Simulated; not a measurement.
# SbAs: convergence with smearing width

Input of the first run (smearing width 0.3 eV); the others differ in this setting and in those tied to it:

Contents of input.yaml:

```yaml
crystal:
  lattice:
    - [2.0327141219, 1.1735880455, 3.7165943]
    - [-2.0327141219, 1.1735880455, 3.7165943]
    - [0.0, -2.3471760909, 3.7165943]
  atoms:
    - { symbol: Sb, position: [0.77090159, 0.77090159, 0.77090159] }
    - { symbol: As, position: [0.22910041, 0.22910041, 0.22910041] }
kpoints:
  mp_grid: { grid: [8, 8, 8] }
scf:
  occupations: { method: fermi_dirac, width: 0.3 }
hamiltonian:
  xc: pbesol
  pseudopotentials: { kind: all_electron, lapw: { basis_error: 0.001 } }
output:
  forces: true
  stress: true
  eigenvalues: true
```

Potentials or basis: all-electron LAPW, scalar-relativistic.

The run is started by

```sh
$ dft run input.yaml --threads 1 --pin off --max-ram 3072MiB --backend cpu --events-out ev --progress --plain --runs-dir out
```

The cell is a database's computed one.

Hardware: 1 thread of Intel(R) Xeon(R) Processor @ 2.50GHz (Skylake/Cascade Lake), with other jobs on the host.

**Question.** The values tried are 0.3 eV, 0.2 eV, 0.15 eV, 0.1 eV, 0.05 eV, 0.025 eV, 0.01 eV, loosest first. From which on does the largest force stay within 0.005 eV/Å of the tightest run that finished?

**Answer.** From 0.05 eV on.

| smearing width | energy less the tightest run, at zero smearing (meV/atom) | pressure (GPa) | largest force (eV/Å) | SCF cycles | CPU time (s) | peak memory (GiB) |
| --- | --- | --- | --- | --- | --- | --- |
| 0.3 eV | 11.79 | -1.64 | 0.191 | 10 | 73 | 0.39 |
| 0.2 eV | 3.27 | -1.75 | 0.141 | 10 | 72 | 0.39 |
| 0.15 eV | 1.07 | -1.76 | 0.123 | 10 | 69 | 0.39 |
| 0.1 eV | 0.16 | -1.74 | 0.109 | 10 | 69 | 0.39 |
| 0.05 eV | -0.06 | -1.71 | 0.099 | 7 | 55 | 0.38 |
| 0.025 eV | -0.05 | -1.71 | 0.099 | 7 | 56 | 0.38 |
| 0.01 eV | 0.00 | -1.71 | 0.100 | 7 | 57 | 0.38 |

Against the tightest run, the energy stays within 1 meV/atom from 0.1 eV on; the pressure stays within 0.1 GPa from 0.3 eV on. Narrower smearing needs a denser k mesh, so at a fixed mesh the narrowest width isn't the most accurate. The tightest run that finished is the yardstick and may itself not be fully converged.

Spin-orbit coupling is left out, which matters for the levels of Sb.
